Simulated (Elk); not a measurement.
# ZrB (Fm-3m) in Elk: reference runs

Aim: a first look at ZrB with PBEsol, on the cell as given and on a disturbed one.

All numbers are computed with Elk 11.2.3 (patched build); they aren't measurements. Logs are shortened: lines on timing, memory, paths and dates and some standing lists are left out, and cuts for length are marked.

### 1 The structure

It takes space group Fm-3m (No. 225, cubic). The conventional cell has a = 4.650 Å, b = 4.650 Å, c = 4.650 Å, α = 90.00°, β = 90.00°, γ = 90.00°. Zr (site symmetry m-3m) has 6 B at 2.33 Å as nearest neighbours. Around B (site symmetry m-3m) lie 6 Zr at 2.33 Å.

### 2 Single point, PBEsol

Contents of elk.in:

```
tasks
  0
  33
  43
  53

xctype
  22

rgkmax
  10.0

gmaxvr
  20.0

lmaxapw
  10

lmaxo
  8

nrmtscf
  1.5

nxlo
  2

lorbcnd
  .true.

nempty
  8

epspot
  1e-06

epsengy
  1e-05

maxscl
  120

stype
  3

swidth
  0.001837466

tforce
  .true.

plot3d
  0 0 0
  1 0 0
  0 1 0
  0 0 1
  17 17 17

tshift
  .false.

sppath
  './'

avec
  0.00000000000 4.39361323975 4.39361323975
  4.39361323975 0.00000000000 4.39361323975
  4.39361323975 4.39361323975 0.00000000000

atoms
  2
  'Zr.in'
  1
  0.0000000000 0.0000000000 0.0000000000   0.000 0.000 0.000
  'B.in'
  1
  0.5000000000 0.5000000000 0.5000000000   0.000 0.000 0.000

ngridk
  10 10 10
```

Contents of Zr.in:

```
 'Zr'                                       : spsymb
 'zirconium'                                : spname
  -40.0000                                  : spzn
   166291.1793                              : spmass
  0.316228E-06    2.4300    45.9575    600    : rminsp, rmt, rmaxsp, nrmt
  14                                        : nstsp
   1   0   1   2.00000  T                   : nsp, lsp, ksp, occsp, spcore
   2   0   1   2.00000  T
   2   1   1   2.00000  T
   2   1   2   4.00000  T
   3   0   1   2.00000  T
   3   1   1   2.00000  T
   3   1   2   4.00000  T
   3   2   2   4.00000  T
   3   2   3   6.00000  T
   4   0   1   2.00000  F
   4   1   1   2.00000  F
   4   1   2   4.00000  F
   4   2   2   2.00000  F
   5   0   1   2.00000  F
   1                                        : apword
    0.1500   0  F                           : apwe0, apwdm, apwve
   0                                        : nlx
   5                                        : nlorb
   0   2                                    : lorbl, lorbord
    0.1500   0  F                           : lorbe0, lorbdm, lorbve
    0.1500   1  F
   1   2                                    : lorbl, lorbord
    0.1500   0  F                           : lorbe0, lorbdm, lorbve
    0.1500   1  F
   2   2                                    : lorbl, lorbord
    0.1500   0  F                           : lorbe0, lorbdm, lorbve
    0.1500   1  F
   0   2                                    : lorbl, lorbord
    0.1500   0  F                           : lorbe0, lorbdm, lorbve
   -2.0002   0  T
   1   2                                    : lorbl, lorbord
    0.1500   0  F                           : lorbe0, lorbdm, lorbve
   -1.1708   0  T
```

Contents of B.in:

```
 'B'                                        : spsymb
 'boron'                                    : spname
  -5.00000                                  : spzn
   19707.24742                              : spmass
  0.894427E-06    1.6800    45.4840    300    : rminsp, rmt, rmaxsp, nrmt
   3                                        : nstsp
   1   0   1   2.00000  T                   : nsp, lsp, ksp, occsp, spcore
   2   0   1   2.00000  F
   2   1   1   1.00000  F
   1                                        : apword
    0.1500   0  F                           : apwe0, apwdm, apwve
   0                                        : nlx
   2                                        : nlorb
   0   2                                    : lorbl, lorbord
    0.1500   0  F                           : lorbe0, lorbdm, lorbve
    0.1500   1  F
   1   2                                    : lorbl, lorbord
    0.1500   0  F                           : lorbe0, lorbdm, lorbve
    0.1500   1  F
```

Potentials or basis: APW+lo converged.

Command:

```bash
OMP_NUM_THREADS=2 elk
```

INFO.OUT:

```text
┌─────────────────────────┐
│ Elk code version 11.2.3 │
└─────────────────────────┘

All units are atomic (Hartree, Bohr, etc.)

┌─────────────────────────────────────────────────┐
│ Ground-state run starting from atomic densities │
└─────────────────────────────────────────────────┘

Lattice vectors :
   0.000000000       4.393613240       4.393613240
   4.393613240       0.000000000       4.393613240
   4.393613240       4.393613240       0.000000000

Reciprocal lattice vectors :
 -0.7150362315      0.7150362315      0.7150362315
  0.7150362315     -0.7150362315      0.7150362315
  0.7150362315      0.7150362315     -0.7150362315

Unit cell volume      :    169.6271903
Brillouin zone volume :    1.462325781

Muffin-tin inner radius fraction :   0.1000000000E-01

Nuclei treated as point charges

Species : 1 (Zr)
 parameters loaded from : Zr.in
 name : zirconium
 nuclear charge    :   -40.00000000
 electronic charge :    40.00000000
 atomic mass :    166291.1793
 muffin-tin radius :    2.430000000
 number of radial points in muffin-tin :    897
 inner part over the whole radius :   0.9957147540E-02
 number on inner part of muffin-tin    :    643
 approximate nuclear radius :   0.8202877663E-04
 number of mesh points to nuclear radius :    330
 atomic positions (lattice), magnetic fields (Cartesian) :
  1 :   0.00000000  0.00000000  0.00000000    0.00000000  0.00000000  0.00000000

Species : 2 (B)
 parameters loaded from : B.in
 name : boron
 nuclear charge    :   -5.000000000
 electronic charge :    5.000000000
 atomic mass :    19707.24742
 muffin-tin radius :    1.680000000
 number of radial points in muffin-tin :    449
 inner part over the whole radius :   0.9972800049E-02
 number on inner part of muffin-tin    :    310
 approximate nuclear radius :   0.4534157419E-04
 number of mesh points to nuclear radius :    132
 atomic positions (lattice), magnetic fields (Cartesian) :
  1 :   0.50000000  0.50000000  0.50000000    0.00000000  0.00000000  0.00000000

Total number of atoms per unit cell :    2
Total muffin-tin volume :    79.96626277
 ratio of muffin-tin to unit cell volume :   0.4714236122

Spin treatment :
 spin-unpolarised

Number of Bravais lattice symmetries :   48
Number of crystal symmetries         :   48
Crystal has inversion symmetry
Real symmetric eigensolver will be used

k-point grid :     10    10    10
k-point offset :    0.000000000       0.000000000       0.000000000
k-point set is reduced with full crystal symmetry group
Total number of k-points :       47

Muffin-tin radius times maximum |G+k| :    10.00000000
 using average radius
Maximum |G+k| for APW functions       :    4.866180049
Maximum (1/2)|G+k|²                   :    11.83985413
Maximum |G| for potential and density :    20.00000000
Constant for pseudocharge density :   12
 order of it for each species :   19  19
 order of it for pair densities of each species (exact exchange by exxq0 0: 21) :   19  13
Radial integration step length :    1

G-vector grid sizes :     40    40    40
Number of G-vectors :    22995

Maximum angular momentum used for
 APW functions            :   10
 outer part of muffin-tin :    8
 inner part of muffin-tin :    2

Total nuclear charge    :   -45.00000000
Total core charge       :    30.00000000
Total valence charge    :    15.00000000
Total excess charge     :    0.000000000
Total electronic charge :    45.00000000

Effective Wigner radius, rₛ :   0.9654536937

Number of empty states         :     16
Total number of valence states :     24
Total number of core states    :     30

Conduction state local-orbitals added automatically
Third-order local-orbitals added for an l without core states : F
Total number of local-orbitals :    207

Exchange-correlation functional :     22     0     0
 PBEsol, Phys. Rev. Lett. 100, 136406 (2008)
 gradient requirement :    1
 generalised gradient approximation (GGA)

Smearing type :    3
[... 16 lines left out ...]

Energies :
 Fermi                       :     0.23603503855267
 sum of occupied eigenvalues :     -2139.6983009739
 electron kinetic            :      3739.4451235736
 core electron kinetic       :      3669.0948255259
 Coulomb                     :     -7245.7244168289
 Coulomb potential           :     -5725.9902278104
 nuclear-nuclear             :     -448.73624475265
 electron-nuclear            :     -7876.1747374449
 Madelung                    :     -4382.7293029238
 xc potential                :     -153.15319673713
 exchange                    :     -113.73252831981
 correlation                 :     -2.5311286841062
 electron entropic           :    -0.32339499384905E-03
 total energy                :     -3622.5432736543

Density of states at Fermi energy :    29.80939216
 (states/Hartree/unit cell)

Estimated indirect band gap :   0.1743380021E-02
 from k-point 42 to k-point 9
Estimated direct band gap   :   0.1567890079E-01
 at k-point 9

Charges :
 core                        :    30.00000000
 valence                     :    15.00000000
 interstitial                :    3.415648131
 muffin-tins (core leakage)
  species : 1 (Zr)
   atom 1                    :    37.51383142     (  0.9339472633E-05)
  species : 2 (B)
   atom 1                    :    4.070520446     (  0.1622926235E-03)
 total in muffin-tins        :    41.58435187
 total calculated charge     :    44.99980674
 total charge                :    45.00000000
 error                       :   0.1932567111E-03

┌─────────────────┐
│ Loop number : 2 │
└─────────────────┘

Energies :
 Fermi                       :     0.23785497107994
 sum of occupied eigenvalues :     -2139.6879011912
 electron kinetic            :      3739.2660164026
 core electron kinetic       :      3668.9302400328
 Coulomb                     :     -7245.7704742129
 Coulomb potential           :     -5725.9355825574
 nuclear-nuclear             :     -448.73624475265
 electron-nuclear            :     -7876.3215795967
 Madelung                    :     -4382.8026829342
 xc potential                :     -153.01833503638
 exchange                    :     -113.73432567937
 correlation                 :     -2.5313104540895
 electron entropic           :    -0.32723999961984E-03
 total energy                :     -3622.7704211838

Density of states at Fermi energy :    30.23353054
 (states/Hartree/unit cell)

Estimated indirect band gap :   0.1663404161E-02
 from k-point 42 to k-point 9
Estimated direct band gap   :   0.1578458829E-01
 at k-point 9

Charges :
 core                        :    30.00000000
 valence                     :    15.00000000
 interstitial                :    3.416324090
 muffin-tins (core leakage)
  species : 1 (Zr)
   atom 1                    :    37.52091365     (  0.9325310302E-05)
  species : 2 (B)
   atom 1                    :    4.062762260     (  0.1624447176E-03)
 total in muffin-tins        :    41.58367591
 total calculated charge     :    44.99980731
 total charge                :    45.00000000
 error                       :   0.1926887289E-03

RMS change in Kohn-Sham potential (target) :    2.453664501     (  0.1000000000E-05)
Absolute change in total energy (target)   :   0.2271475295     (  0.1000000000E-04)

[... 13 loops left out; their totals and residuals stand in TOTENERGY.OUT and RMSDVS.OUT ...]

┌──────────────────┐
│ Loop number : 16 │
└──────────────────┘

Energies :
 Fermi                       :     0.41371544553378
 sum of occupied eigenvalues :     -2134.1773025955
 electron kinetic            :      3741.6820683091
 core electron kinetic       :      3669.1034736454
 Coulomb                     :     -7247.2696330591
 Coulomb potential           :     -5723.1151330169
 nuclear-nuclear             :     -448.73624475265
 electron-nuclear            :     -7882.0697195671
 Madelung                    :     -4385.7120665506
 xc potential                :     -152.74423788765
 exchange                    :     -113.81006659313
 correlation                 :     -2.5388779311405
 electron entropic           :    -0.29896011258145E-03
 total energy                :     -3621.9368082343

Density of states at Fermi energy :    26.84026151
 (states/Hartree/unit cell)

Estimated indirect band gap :   0.3264165923E-02
 from k-point 14 to k-point 37
Estimated direct band gap   :   0.1919883620E-01
 at k-point 32

Charges :
 core                        :    30.00000000
 valence                     :    15.00000000
 interstitial                :    3.426188157
 muffin-tins (core leakage)
  species : 1 (Zr)
   atom 1                    :    37.83973308     (  0.8840667249E-05)
  species : 2 (B)
   atom 1                    :    3.734078763     (  0.1655491861E-03)
 total in muffin-tins        :    41.57381184
 total calculated charge     :    44.99982621
 total charge                :    45.00000000
 error                       :   0.1737935349E-03

RMS change in Kohn-Sham potential (target) :   0.3373879691E-06 (  0.1000000000E-05)
Absolute change in total energy (target)   :   0.8715152489E-05 (  0.1000000000E-04)

Convergence targets achieved

┌──────────────────┐
│ Loop number : 17 │
└──────────────────┘

Energies :
 Fermi                       :     0.41371544569789
 sum of occupied eigenvalues :     -2134.1773031661
 electron kinetic            :      3741.6820675279
 core electron kinetic       :      3669.1034720913
 Coulomb                     :     -7247.2696327979
 Coulomb potential           :     -5723.1151321409
 nuclear-nuclear             :     -448.73624475265
 electron-nuclear            :     -7882.0697199287
 Madelung                    :     -4385.7120667274
 xc potential                :     -152.74423855312
 exchange                    :     -113.81006661863
 correlation                 :     -2.5388779301186
 electron entropic           :    -0.29896018884648E-03
 total energy                :     -3621.9368087789

Density of states at Fermi energy :    26.84027106
 (states/Hartree/unit cell)

Estimated indirect band gap :   0.3264163276E-02
 from k-point 14 to k-point 37
Estimated direct band gap   :   0.1919883239E-01
 at k-point 32

Charges :
 core                        :    30.00000000
 valence                     :    15.00000000
 interstitial                :    3.426188100
 muffin-tins (core leakage)
  species : 1 (Zr)
   atom 1                    :    37.83973310     (  0.8840667796E-05)
  species : 2 (B)
   atom 1                    :    3.734078798     (  0.1655491811E-03)
 total in muffin-tins        :    41.57381190
 total calculated charge     :    44.99982621
 total charge                :    45.00000000
 error                       :   0.1737935332E-03

┌──────────────────────────────┐
│ Self-consistent loop stopped │
└──────────────────────────────┘

Warning : core states of species 2 leak from the muffin-tin :   0.1655491811E-03

Wrote STATE.OUT

Warning : forces can be off the total's slope at a low rgkmax or by a GGA

Forces :
 species :    1 (Zr)
  atom :    1
   Hellmann-Feynman          :     0.00000000   -0.00000000   -0.00000000
   IBS                       :    -0.00000000    0.00000000    0.00000000
   total force               :     0.00000000   -0.00000000    0.00000000
   total magnitude           :     0.00000000
 species :    2 (B)
  atom :    1
   Hellmann-Feynman          :    -0.00000000    0.00000000    0.00000000
   IBS                       :     0.00000000    0.00000000   -0.00000000
   total force               :    -0.00000000    0.00000000   -0.00000000
   total magnitude           :     0.00000000
```

Run time: 41 s. Hardware: 2 threads of Arm Neoverse V2, shared host; peak memory 0.15 GiB.

Results:

- Free energy: -98557.9215 eV
- Band gap on the k mesh: none (metal or under the smearing width)
- Density of states at the Fermi level: 0.99 states/eV per cell

Caveat: some core charge leaks from the spheres.

(Continued in part 2 of 2.)
